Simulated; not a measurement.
# Zr2CN under changes of volume

One of the cells (12.590 Å³/atom); the others are scaled copies at fixed shape and fractional positions:

```
CELL_PARAMETERS angstrom
1.64498 0.94973 5.37262
-1.64498 0.94973 5.37262
0.00000 -1.89946 5.37262
ATOMIC_POSITIONS crystal
Zr 0.25093 0.25093 0.25093
Zr 0.74907 0.74907 0.74907
N 0.50000 0.50000 0.50000
C 0.00000 0.00000 0.00000
```

The cell comes from a database or a generator and needn't be the stable form of this composition.

- Program: an electronic-structure code
- Functional: LDA
- Potentials or basis: all-electron LAPW, scalar-relativistic
- Cutoff: 251 eV (chosen from the basis error)
- Basis error allowed: 0.002 eV/atom
- k mesh: 9 × 9 × 9
- Occupations: fermi-dirac, width 0.05 eV
- Spin: no spin polarisation

| volume (Å³/atom) | energy over the lowest point (meV/atom) | pressure (GPa) | largest force (eV/Å) |
| --- | --- | --- | --- |
| 11.835 | 3.93 | 5.5 | 0.289 |
| 12.087 | 0.00 | -0.3 | 0.224 |
| 12.339 | 4.73 | -5.6 | 0.164 |
| 12.590 | 17.25 | -10.3 | 0.107 |
| 12.842 | 36.74 | -14.5 | 0.053 |
| 13.094 | ? | ? | ? |
| 13.346 | 93.86 | -21.6 | 0.045 |

What does the run at 13.094 Å³/atom give?

Energy over the lowest point 62.48 meV/atom; pressure -18.2 GPa; largest force 0.002 eV/Å.

Worked out: A Birch-Murnaghan fit of order 3 (a polynomial in V^(-2/3)) to the other rows has its minimum at 12.07 Å³/atom with B0 = V·E''(V) = 267 GPa and B' = 4.3 at fixed shape and positions, which overstates the stiffness. It gives 62.50 meV/atom at 13.094 Å³/atom, against the run's 62.48, and -dE/dV = -18.2 GPa, against -18.2.

Energies are extrapolated to zero smearing.

Timing: 7 timed runs behind this (LDA single point; inputs of 4 atoms) needed 30 to 32 s of wall time each (median 32 s), on 2 threads of Arm Neoverse V1. Launch command: `dft run input.yaml --threads 2 --pin off --max-ram 8192MiB --backend cpu --events-out ev --progress --plain --runs-dir out`. The hosts were shared with other jobs. The program was a development build.
